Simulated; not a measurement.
Cr3As: relaxation of cell and atoms with PBEsol

Crystal: Cr3As.

```
CELL_PARAMETERS angstrom
-1.73572 1.73572 4.09065
1.73572 -1.73572 4.09065
1.73572 1.73572 -4.09065
ATOMIC_POSITIONS crystal
As 0.00000 0.00000 0.00000
Cr 0.50000 0.50000 0.00000
Cr 0.25000 0.75000 0.50000
Cr 0.75000 0.25000 0.50000
```

The cell comes from a database or a generator and needn't be the stable form of this composition.

- Program: an electronic-structure code
- Task: relaxation of cell and atoms
- Functional: PBEsol
- Potentials or basis: all-electron LAPW, scalar-relativistic
- Basis error allowed: 0.002 eV/atom
- k mesh: 11 × 11 × 11
- Occupations: fermi-dirac, width 0.05 eV
- Spin: collinear spin, ferromagnetic start
- Starting moments: [0.0, 3.0, 3.0, 3.0] μB
- Target pressure: 30 GPa

The relaxed volume is 10.64 Å³/atom, the relaxed cell is a = 4.456 Å, b = 4.456 Å, c = 4.456 Å, α = 135.72°, β = 135.72°, γ = 64.42° and the space group after relaxing (to 0.05 Å) is I4/mmm (No. 139). The energy change on relaxing (the enthalpy is what falls) is +85.8 meV/atom, the ionic steps are 9 and the pressure after relaxing is 30.0 GPa. The net moment is 0.00 μB per cell and the absolute moment is 0.00 μB per cell.

Step by step:
| step | energy change (eV) | largest force (eV/Å) | volume (Å³) |
| --- | --- | --- | --- |
| 1 | 0.0000 | 0.0000 | 49.30 |
| 2 | 0.1578 | 0.0000 | 43.74 |
| 3 | 0.3935 | 0.0000 | 42.32 |
| 4 | 0.3388 | 0.0000 | 42.60 |
| 5 | 0.3418 | 0.0000 | 42.57 |
| 6 | 0.3493 | 0.0000 | 42.52 |
| 7 | 0.3443 | 0.0000 | 42.54 |
| 8 | 0.3433 | 0.0000 | 42.55 |
| 9 | 0.3432 | 0.0000 | 42.55 |

Final structure:
```
As Cr
1.0
    -1.67961    1.67961    3.77045
     1.67961   -1.67961    3.77045
     1.67961    1.67961   -3.77045
As Cr
1 3
Direct
  0.00000 0.00000 0.00000
  0.50000 0.50000 0.00000
  0.25000 0.75000 0.50000
  0.75000 0.25000 0.50000
```

It took 14 min on 4 threads of Intel(R) Xeon(R) Processor @ 2.50GHz (Skylake/Cascade Lake) (shared host), peak memory 1.5 GiB.

Caveat: the starting moments collapsed, and a magnetic state may lie lower; the starting moments weren't kept.
